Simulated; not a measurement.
# RbBr: LDA, GGA and meta-GGA on one cell

How much do pressure and electronic structure of RbBr hang on the functional? The cell is held and solved under LDA, PBEsol, r²SCAN. Some runs scale the volume too.

Method: DFT, scalar-relativistic, functionals as named in each step.

## 1. The starting structure

Symmetry: Fm-3m, No. 225, cubic system. The conventional cell has a = 6.855 Å, b = 6.855 Å, c = 6.855 Å, α = 90.00°, β = 90.00°, γ = 90.00°. Around Rb (site symmetry m-3m) lie 6 Br at 3.43 Å. Br (site symmetry m-3m) has 6 Rb at 3.43 Å as nearest neighbours.

Structure file:

```
Rb Br
1.0
     0.00000    3.42750    3.42750
     3.42750    0.00000    3.42750
     3.42750    3.42750    0.00000
Rb Br
1 1
Direct
  0.00000 0.00000 0.00000
  0.50000 0.50000 0.50000
```

Atoms are numbered in the order of the input: Rb1, Br2.

## 2. LDA, LAPW

The input, input.yaml:

```yaml
crystal:
  lattice:
    - [0.0, 3.4275, 3.4275]
    - [3.4275, 0.0, 3.4275]
    - [3.4275, 3.4275, 0.0]
  atoms:
    - { symbol: Rb, position: [0.0, 0.0, 0.0] }
    - { symbol: Br, position: [0.5, 0.5, 0.5] }
kpoints:
  mp_grid: { grid: [6, 6, 6] }
  band_path:
    path:
      - [0.0, 0.0, 0.0]
      - [0.5, 0.0, 0.5]
      - [0.625, 0.25, 0.625]
      - [0.375, 0.375, 0.75]
      - [0.0, 0.0, 0.0]
      - [0.5, 0.5, 0.5]
      - [0.5, 0.25, 0.75]
      - [0.5, 0.0, 0.5]
    npoints: 5
scf:
  occupations: { method: fermi_dirac, width: 0.02 }
hamiltonian:
  xc: lda
  pseudopotentials: { kind: all_electron, lapw: { basis_error: 0.001 } }
output:
  forces: true
  stress: true
  eigenvalues: true
```

Log, shortened:

```text
LAPW: plane waves up to 5.589 Å⁻¹, error target 1.0e-3 eV per atom; small_component_spin mean_spin; Br in spheres of 1.693 Å, 23 of its electrons in bands, Dirac shells []; Rb in spheres of 1.735 Å, 25 of its electrons in bands, Dirac shells []
[...]
Pseudopotentials: kind: all_electron
Pseudopotential: Rb, LAPW, valence charge 25, Koelling and Harmon's equation, gaussian nucleus
Pseudopotential: Br, LAPW, valence charge 23, Koelling and Harmon's equation, gaussian nucleus
Functional definition: SPW92
[...]
Crystal: 2 atoms, lattice volume = 80.531 Å³
Basis set: ecut = 119.00428897771205 eV, 259 PW (Γ), exchange–correlation at level 2
Bands: 29, of which v1, the nominal top of the filled ones, is band 24 counted from 1 (23 counted from 0)
Symmetry: 48 space group operations
Space group: Fm-3m (ITA 225), of the structure as read, at distance tolerance 4.3e-5 Å
k-points: 16 of 216
[...]
SCF iter   1: F=—  HF=-151865.819863 eV  |F-HF|=—  |Δ(HF+E_count)|=         —  Δρ=1.31e-2  dr2=3.88e-1  ethr=8.09e-4  ⟨swp⟩=2.2  Hψ=2725  notcnv=0
[...]
SCF iter   7: F=-151865.588561 eV  HF=-151865.588561 eV  |F-HF|=1.75e-10  |Δ(HF+E_count)|=   2.08e-7  Δρ=5.23e-7  dr2=2.34e-10  ethr=1.29e-11  ⟨swp⟩=3.0  Hψ=1500  notcnv=0
[...]
NSCF: frozen V_eff on 36 k-points
SCF converged after 7 iterations
Free energy (F): -151865.588561 eV
[...]
E sigma→0 (E₀):  -151865.588561 eV
Fermi energy:    4.377410 eV
[...]
--- Forces (eV/Å), atoms counted from 1 ---
  atom   1  Rb    -0.00000000     0.00000000    -0.00000000
  atom   2  Br     0.00000000    -0.00000000     0.00000000
[...]
--- Stress (GPa, compression-positive) ---
       -1.235159       0.000000      -0.000000
        0.000000      -1.235159      -0.000000
       -0.000000      -0.000000      -1.235159
  P = ⅓ Tr σ = -1.2352 GPa (-12.352 kbar)
--- Band table (eV; the first three rows and the last of 16) ---
[...]
```

Run time: 9.3 s. Hardware: 1 thread, shared host.

Result: pressure -1.24 GPa; gap 3.95 eV, direct at Γ.

## 3. LDA, PAW

input.yaml: that of step 2 with these lines changed.

```diff
@@ -25,3 +25,3 @@
   xc: lda
-  pseudopotentials: { kind: all_electron, lapw: { basis_error: 0.001 } }
+  pseudopotentials: { kind: paw }
 output:
@@ -30 +30,2 @@
   eigenvalues: true
+  efg: { contact_densities: true }
```

Log, shortened:

```text
Rb: output.efg is read without spin–orbit coupling, which moves field gradients at and beside such atoms by some per cent and up to a factor of two; PAW files take it under magnetization.noncollinear and magnetization.spin_orbit
[...]
Pseudopotentials: kind: paw
Pseudopotential: Rb, paw, valence charge 9, recommended cutoff 420 eV (normal)
Pseudopotential: Br, paw, valence charge 7, recommended cutoff 420 eV (normal)
[... 1 set-up line as earlier in the session ...]
[...]
Crystal: 2 atoms, lattice volume = 80.531 Å³
Basis set: ecut = 420 eV, 1591 PW (Γ)
Bands: 12, of which v1, the nominal top of the filled ones, is band 8 counted from 1 (7 counted from 0)
[... 2 set-up lines as earlier in the session ...]
k-points: 16 of 216
[...]
Fermi energy:    2.912374 eV
[...]
--- Forces (eV/Å), atoms counted from 1 ---
  atom   1  Rb    -0.00000000     0.00000000    -0.00000000
  atom   2  Br     0.00000000    -0.00000000     0.00000000
[...]
--- Stress (GPa, compression-positive) ---
       -1.234703      -0.000000       0.000000
        0.000000      -1.234703      -0.000000
       -0.000000       0.000000      -1.234703
  P = ⅓ Tr σ = -1.2347 GPa (-12.347 kbar)
--- PAW observables at the nuclei: V_zz in 10²¹ V/m², potentials from the cell's mean, atoms counted from 1 ---
  atom   1  Rb V_zz =    +0.000000   η = 0.0000   by run symmetry: forbidden
            electrostatic potential = -5303.526308 V   contact ρ = 360323.184605 e/Å³
  atom   2  Br V_zz =    +0.000000   η = 0.0000   by run symmetry: forbidden
            electrostatic potential = -4905.415381 V   contact ρ = 291860.195862 e/Å³
--- Band table (eV; the first three rows and the last of 16) ---
  k-point 0: bands = ["-23.4256", "-11.3280", "-7.4977", "-7.4977", "-7.4977", "0.9247", "0.9247", "0.9247", "4.8733", "7.9661", "7.9661", "7.9661"]
[...]
```

It took 5.7 s on 1 thread, shared host.

Result: pressure -1.23 GPa; gap 3.95 eV, direct at Γ.

## 4. LDA, LAPW, volume × 1.04

The input, input.yaml:

```yaml
crystal:
  lattice:
    - [0.0, 3.4726038566, 3.4726038566]
    - [3.4726038566, 0.0, 3.4726038566]
    - [3.4726038566, 3.4726038566, 0.0]
  atoms:
    - { symbol: Rb, position: [0.0, 0.0, 0.0] }
    - { symbol: Br, position: [0.5, 0.5, 0.5] }
kpoints:
  mp_grid: { grid: [6, 6, 6] }
scf:
  occupations: { method: fermi_dirac, width: 0.02 }
hamiltonian:
  xc: lda
  pseudopotentials: { kind: all_electron, lapw: { basis_error: 0.001 } }
output:
  forces: true
  stress: true
  eigenvalues: true
```

Log, shortened:

```text
LAPW: plane waves up to 5.508 Å⁻¹, error target 1.0e-3 eV per atom; small_component_spin mean_spin; Br in spheres of 1.715 Å, 23 of its electrons in bands, Dirac shells []; Rb in spheres of 1.758 Å, 25 of its electrons in bands, Dirac shells []
[...]
[... 4 set-up lines as earlier in the session ...]
[...]
Crystal: 2 atoms, lattice volume = 83.752 Å³
Basis set: ecut = 115.5769977243572 eV, 259 PW (Γ), exchange–correlation at level 2
Bands: 29, of which v1, the nominal top of the filled ones, is band 24 counted from 1 (23 counted from 0)
[... 1 set-up line as earlier in the session ...]
Space group: Fm-3m (ITA 225), of the structure as read, at distance tolerance 4.4e-5 Å
k-points: 16 of 216
[...]
SCF iter   1: F=—  HF=-151865.801859 eV  |F-HF|=—  |Δ(HF+E_count)|=         —  Δρ=1.29e-2  dr2=3.99e-1  ethr=8.31e-4  ⟨swp⟩=2.2  Hψ=2727  notcnv=0
[...]
SCF iter   7: F=-151865.559430 eV  HF=-151865.559430 eV  |F-HF|=1.46e-10  |Δ(HF+E_count)|=   2.13e-7  Δρ=5.17e-7  dr2=2.76e-10  ethr=1.37e-11  ⟨swp⟩=3.0  Hψ=1499  notcnv=0
[...]
SCF converged after 7 iterations
Free energy (F): -151865.559430 eV
[...]
E sigma→0 (E₀):  -151865.559430 eV
Fermi energy:    4.018653 eV
[...]
--- Forces (eV/Å), atoms counted from 1 ---
  atom   1  Rb    -0.00000000     0.00000000     0.00000000
  atom   2  Br     0.00000000    -0.00000000    -0.00000000
[...]
--- Stress (GPa, compression-positive) ---
       -1.643036      -0.000000      -0.000000
       -0.000000      -1.643036      -0.000000
       -0.000000      -0.000000      -1.643036
  P = ⅓ Tr σ = -1.6430 GPa (-16.430 kbar)
--- Band table (eV; the first three rows and the last of 16) ---
[...]
```

Wall time 5.8 s (1 thread, shared host).

This run gives: pressure -1.64 GPa; gap on the k mesh 3.86 eV.

## 5. LDA, PAW, volume × 1.04

input.yaml: that of step 4 with these lines changed.

```diff
@@ -14,3 +14,3 @@
   xc: lda
-  pseudopotentials: { kind: all_electron, lapw: { basis_error: 0.001 } }
+  pseudopotentials: { kind: paw }
 output:
@@ -19 +19,2 @@
   eigenvalues: true
+  efg: { contact_densities: true }
```

Log, shortened:

```text
Rb: output.efg is read without spin–orbit coupling, which moves field gradients at and beside such atoms by some per cent and up to a factor of two; PAW files take it under magnetization.noncollinear and magnetization.spin_orbit
[...]
[... 4 set-up lines as earlier in the session ...]
[...]
Crystal: 2 atoms, lattice volume = 83.752 Å³
Basis set: ecut = 420 eV, 1639 PW (Γ)
Bands: 12, of which v1, the nominal top of the filled ones, is band 8 counted from 1 (7 counted from 0)
[... 2 set-up lines as earlier in the session ...]
k-points: 16 of 216
[...]
Fermi energy:    2.609894 eV
[...]
--- Forces (eV/Å), atoms counted from 1 ---
  atom   1  Rb    -0.00000000     0.00000000     0.00000000
  atom   2  Br     0.00000000    -0.00000000     0.00000000
[...]
--- Stress (GPa, compression-positive) ---
       -1.642560       0.000000      -0.000000
       -0.000000      -1.642560       0.000000
        0.000000       0.000000      -1.642560
  P = ⅓ Tr σ = -1.6426 GPa (-16.426 kbar)
--- PAW observables at the nuclei: V_zz in 10²¹ V/m², potentials from the cell's mean, atoms counted from 1 ---
  atom   1  Rb V_zz =    +0.000000   η = 0.0000   by run symmetry: forbidden
            electrostatic potential = -5303.110451 V   contact ρ = 360322.836470 e/Å³
  atom   2  Br V_zz =    +0.000000   η = 0.0000   by run symmetry: forbidden
            electrostatic potential = -4905.101146 V   contact ρ = 291860.380434 e/Å³
--- Band table (eV; the first three rows and the last of 16) ---
  k-point 0: bands = ["-23.7650", "-11.5479", "-7.8328", "-7.8328", "-7.8328", "0.6673", "0.6673", "0.6673", "4.5249", "7.6972", "7.6972", "7.6972"]
[...]
```

It took 4 s on 1 thread, shared host.

This run gives: pressure -1.64 GPa; gap on the k mesh 3.86 eV.

## 6. PBEsol, LAPW

The input, input.yaml:

```yaml
crystal:
  lattice:
    - [0.0, 3.4275, 3.4275]
    - [3.4275, 0.0, 3.4275]
    - [3.4275, 3.4275, 0.0]
  atoms:
    - { symbol: Rb, position: [0.0, 0.0, 0.0] }
    - { symbol: Br, position: [0.5, 0.5, 0.5] }
kpoints:
  mp_grid: { grid: [6, 6, 6] }
  band_path:
    path:
      - [0.0, 0.0, 0.0]
      - [0.5, 0.0, 0.5]
      - [0.625, 0.25, 0.625]
      - [0.375, 0.375, 0.75]
      - [0.0, 0.0, 0.0]
      - [0.5, 0.5, 0.5]
      - [0.5, 0.25, 0.75]
      - [0.5, 0.0, 0.5]
    npoints: 5
scf:
  occupations: { method: fermi_dirac, width: 0.02 }
hamiltonian:
  xc: pbesol
  pseudopotentials: { kind: all_electron, lapw: { basis_error: 0.001 } }
output:
  forces: true
  stress: true
  eigenvalues: true
```

Log, shortened:

```text
LAPW: plane waves up to 5.587 Å⁻¹, error target 1.0e-3 eV per atom; small_component_spin mean_spin; Br in spheres of 1.691 Å, 23 of its electrons in bands, Dirac shells []; Rb in spheres of 1.736 Å, 25 of its electrons in bands, Dirac shells []
[...]
[... 3 set-up lines as earlier in the session ...]
Functional definition: PBEsol
[...]
Crystal: 2 atoms, lattice volume = 80.531 Å³
Basis set: ecut = 118.94777563710731 eV, 259 PW (Γ), exchange–correlation at level 2
Bands: 29, of which v1, the nominal top of the filled ones, is band 24 counted from 1 (23 counted from 0)
[... 2 set-up lines as earlier in the session ...]
k-points: 16 of 216
[...]
SCF iter   1: F=—  HF=-151954.413204 eV  |F-HF|=—  |Δ(HF+E_count)|=         —  Δρ=1.30e-2  dr2=3.83e-1  ethr=7.97e-4  ⟨swp⟩=2.2  Hψ=2726  notcnv=0
[...]
SCF iter   7: F=-151954.223108 eV  HF=-151954.223108 eV  |F-HF|=2.44e-9  |Δ(HF+E_count)|=   4.66e-7  Δρ=1.84e-6  dr2=5.64e-9  ethr=3.32e-11  ⟨swp⟩=3.0  Hψ=1515  notcnv=0
[...]
NSCF: frozen V_eff on 36 k-points
SCF converged after 7 iterations
Free energy (F): -151954.223108 eV
[...]
E sigma→0 (E₀):  -151954.223108 eV
Fermi energy:    4.703295 eV
[...]
--- Forces (eV/Å), atoms counted from 1 ---
  atom   1  Rb    -0.00000000     0.00000000     0.00000000
  atom   2  Br     0.00000000    -0.00000000     0.00000000
[...]
--- Stress (GPa, compression-positive) ---
       -0.064836      -0.000000       0.000000
       -0.000000      -0.064836      -0.000000
        0.000000      -0.000000      -0.064836
  P = ⅓ Tr σ = -0.0648 GPa (-0.648 kbar)
--- Band table (eV; the first three rows and the last of 16) ---
[...]
```

Run time: 9.8 s. Hardware: 1 thread, shared host.

Read from it: pressure -0.06 GPa; gap 4.21 eV, direct at Γ.

## 7. PBEsol, PAW

input.yaml: that of step 6 with these lines changed.

```diff
@@ -25,3 +25,3 @@
   xc: pbesol
-  pseudopotentials: { kind: all_electron, lapw: { basis_error: 0.001 } }
+  pseudopotentials: { kind: paw }
 output:
@@ -30 +30,2 @@
   eigenvalues: true
+  efg: { contact_densities: true }
```

Log, shortened:

```text
Rb: output.efg is read without spin–orbit coupling, which moves field gradients at and beside such atoms by some per cent and up to a factor of two; PAW files take it under magnetization.noncollinear and magnetization.spin_orbit
[...]
[... 4 set-up lines as earlier in the session ...]
[...]
Crystal: 2 atoms, lattice volume = 80.531 Å³
Basis set: ecut = 420 eV, 1591 PW (Γ), exchange–correlation on 72×72×72 points (8 copies of the dense FFT grid, shifted against one another)
Bands: 12, of which v1, the nominal top of the filled ones, is band 8 counted from 1 (7 counted from 0)
[... 2 set-up lines as earlier in the session ...]
k-points: 16 of 216
[...]
Fermi energy:    3.240327 eV
[...]
--- Forces (eV/Å), atoms counted from 1 ---
  atom   1  Rb    -0.00000000     0.00000000     0.00000000
  atom   2  Br     0.00000000    -0.00000000    -0.00000000
[...]
--- Stress (GPa, compression-positive) ---
       -0.063225      -0.000000      -0.000000
       -0.000000      -0.063225       0.000000
        0.000000       0.000000      -0.063225
  P = ⅓ Tr σ = -0.0632 GPa (-0.632 kbar)
--- PAW observables at the nuclei: V_zz in 10²¹ V/m², potentials from the cell's mean, atoms counted from 1 ---
  atom   1  Rb V_zz =    -0.000000   η = 0.0000   by run symmetry: forbidden
            electrostatic potential = -5303.270666 V   contact ρ = 361342.740373 e/Å³
  atom   2  Br V_zz =    -0.000000   η = 0.0000   by run symmetry: forbidden
            electrostatic potential = -4905.192165 V   contact ρ = 292707.730074 e/Å³
--- Band table (eV; the first three rows and the last of 16) ---
  k-point 0: bands = ["-23.2360", "-11.0743", "-7.3180", "-7.3180", "-7.3180", "1.1201", "1.1201", "1.1201", "5.3333", "8.3272", "8.3272", "8.3272"]
[...]
```

It took 6.1 s on 1 thread, shared host.

Result: pressure -0.06 GPa; gap 4.21 eV, direct at Γ.

(Continued in part 2 of 2.)
